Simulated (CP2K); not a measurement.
CoO:

```xyz
2
Lattice="3.1638 0.0000 0.0000 1.5410 2.7631 0.0000 1.5410 0.9050 2.6107" Properties=species:S:1:pos:R:3 pbc="T T T"
Co    6.2394    3.6644    2.6081
O     4.6907    2.7549    1.9607
```

Measurements of this composition are mostly on another form, of space group No. 225.

Base run:

```yaml
Program: CP2K 2026.2
Functional: PBE
Potentials_or_basis: POTENTIAL_UZH Co GTH-PBE-q17, O GTH-PBE-q6; TZVP-MOLOPT-PBE-GTH basis
Density_cutoff: 11565 eV
k_mesh: 10 × 10 × 10
Occupations: fermi-dirac, width 0.05 eV
Spin: collinear spin, ferromagnetic start
Starting_moments: "[2.0, 0.0] μB"
```

Its results: pressure 3.0 GPa; site moments Co +2.57; O +0.33 μB; largest force 0.315 eV/Å.

Question: The run is repeated on the same cell with these changes: functional from PBE to RPBE; occupations from fermi-dirac, width 0.05 eV to gaussian, width 0.1 eV. What comes out?

Answer: Pressure 8.2 GPa; site moments Co +2.58; O +0.31 μB; largest force 0.349 eV/Å.

Caveats: the basis of atomic orbitals isn't converged, which shifts pressures, moduli and gaps; a cell with one magnetic atom can't hold antiferromagnetic order, which such compounds often take; the potentials were made for another functional, which shifts forces and pressure (some runs).

Wall time of the runs with 2 atoms in the input: RPBE single point, 5.3 min; PBE single point, 7.2 min. They ran on one thread of Arm Neoverse V1. Launch command: `OMP_NUM_THREADS=1 cp2k.psmp -i coo_scf.inp -o coo_scf.out`. Each time covers all that its run computed. The hosts were shared with other jobs, which can slow a run.
